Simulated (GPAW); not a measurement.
The system is BW.

```
W B
1.0
     1.58091   -4.24112    0.00000
     1.58091    4.24112    0.00000
     0.00000    0.00000    3.09513
W B
2 2
Direct
  0.14461 0.85539 0.25000
  0.85539 0.14461 0.75000
  0.43898 0.56102 0.25000
  0.56102 0.43898 0.75000
```

The cell comes from a database or a generator and needn't be the stable form of this composition.

Base run:

| Item | Value |
| --- | --- |
| Program | GPAW 26.7.0 |
| Functional | PBEsol |
| Potentials or basis | PAW data sets generated in the run's folder for this functional |
| Cutoff | 800 eV |
| Basis | pw |
| k mesh | 6 × 6 × 6 |
| Occupations | fermi-dirac, width 0.05 eV |
| Spin | no spin polarisation |

Its results: pressure -4.1 GPa; largest force 0.035 eV/Å.

The run is repeated on the same cell with these changes: functional from PBEsol to LDA; potentials or basis from PAW data sets generated in the run's folder for this functional to the program's PAW data sets (release 1.2.1) made for this functional. What comes out?

Pressure -11.0 GPa; largest force 0.037 eV/Å.

Not every run made on this cell is shown here.

Wall time of the runs with 4 atoms in the input: LDA band structure, 3.1 min; PBEsol band structure, 3.1 min. They ran on one thread of Arm Neoverse V2. This isn't a like-for-like benchmark. The hosts were shared with other jobs.
